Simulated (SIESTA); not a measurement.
Crystal: In2Te3.

```xyz
5
Lattice="-2.2371 6.7068 3.2244 2.2371 -6.7068 3.2244 2.2371 6.7068 -3.2244" Properties=species:S:1:pos:R:3 pbc="T T T"
Te    0.0000    4.6619    0.1511
Te    0.0000    0.0000    6.2758
Te    0.0000    8.7517    0.1511
In    2.2371    4.5431   -1.6763
In    0.0000    2.1637    1.5480
```

The cell is a database's computed one.

Base run:

```yaml
Program: SIESTA 5.4.2
Functional: PBE
Potentials_or_basis: PseudoDojo 0.4 standard (PBE files)
Basis: DZP (energy shift 0.003 Ry; two zetas on semicore shells)
Grid_cutoff: 500 Ry
Energy_shift: 0.003 Ry
k_mesh: 7 × 7 × 7
Occupations: fermi-dirac, width 0.05 eV
Spin: no spin polarisation
```

Its results: band gap on the k mesh none (metal or under the smearing width); pressure 0.2 GPa; largest force 0.187 eV/Å.

Q: The run is repeated on the same cell with these changes: functional from PBE to PBEsol; potentials or basis from PseudoDojo 0.4 standard (PBE files) to PseudoDojo 0.4 standard (PBEsol files). What comes out?

A: Band gap on the k mesh none (metal or under the smearing width); pressure -1.6 GPa; largest force 0.044 eV/Å.

Caveats: the basis of atomic orbitals isn't converged, which shifts pressures, moduli and gaps; spin-orbit coupling is left out, which moves the levels of the heavy elements (some runs).

Wall time of the runs with 5 atoms in the input: PBEsol band structure, 78 s on one thread of AMD EPYC 9R45 (Zen 5); PBE single point, 3.4 min on one thread of Intel Xeon Platinum 8259CL (Skylake/Cascade Lake). Launch command of the longer: `siesta < In2Te3.fdf > In2Te3.out 2>&1`. The times give a sense of scale, and aren't a controlled comparison. The hosts were shared with other jobs.
